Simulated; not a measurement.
Crystal: TaN.

```xyz
4
Lattice="3.0500 0.0000 0.0000 -1.5250 2.6414 0.0000 0.0000 0.0000 4.9400" Properties=species:S:1:pos:R:3 pbc="T T T"
Ta    0.0000    1.7609    0.0000
Ta    1.5250    0.8805    2.4700
N     0.0000    1.7609    1.9019
N     1.5250    0.8805    4.3719
```

- Program: an electronic-structure code
- Task: relaxation of cell and atoms
- Functional: r2SCAN
- Potentials or basis: built-in PAW
- Cutoff: 500 eV (not typed: the program's choice for these potentials)
- k mesh: 10 × 10 × 6
- Occupations: fermi-dirac, width 0.05 eV
- Spin: no spin polarisation
- Hubbard terms: Ta d U = 4 eV

At the start: volume 9.95 Å³/atom.

Q: Where does the relaxation end?

A: It ends after 14 steps and the volume is 13.14 Å³/atom (+32.1 %); space group P6_3mc (No. 186, to 0.05 Å).

Step by step:
```csv
step,energy change (eV),largest force (eV/Å),volume (Å³)
1,0.0000,2.4242,39.80
2,-3.5706,1.8090,45.63
3,-4.8198,1.5737,49.33
4,-5.4620,0.8301,51.85
5,-5.7629,0.1341,53.07
6,-5.8606,0.3225,52.96
7,-5.8687,0.0579,52.61
8,-5.8693,0.0346,52.51
9,-5.8694,0.0263,52.39
10,-5.8695,0.0003,52.44
11,-5.9119,0.0026,52.44
12,-5.9131,0.0009,52.55
13,-5.9131,0.0001,52.56
14,-5.9132,0.0001,52.56
```

Final structure:
```yaml
crystal:
  lattice:
    - [3.14066, 0.00000, 0.00000]
    - [-1.57033, 2.71989, 0.00000]
    - [0.00000, 0.00000, 6.15248]
  atoms:
    - { symbol: Ta, position: [0.33333, 0.66667, 0.03223] }
    - { symbol: Ta, position: [0.66667, 0.33333, 0.53223] }
    - { symbol: N, position: [0.33333, 0.66667, 0.35277] }
    - { symbol: N, position: [0.66667, 0.33333, 0.85277] }
```

Caveat: the electronic state changed during the relaxation; the volume moved by over 15 %; the plane-wave basis is chosen anew once the cell has moved, so the energies of steps on either side of that aren't comparable; the PAW data sets come from PBE, with cores solved anew for the run's functional, which leaves a small shift of forces and pressure.

Run time: the r2SCAN+U cell relaxation behind this (4 atoms in its input) took 77 s of wall time on 2 threads of Arm Neoverse V2, with a peak memory of 0.57 GiB. Command: `dft run input.yaml --threads 2 --pin off --max-ram 5632MiB --backend cpu --events-out ev --progress --plain --runs-dir out`. The host was shared, so the time is rough. The program was a development build.
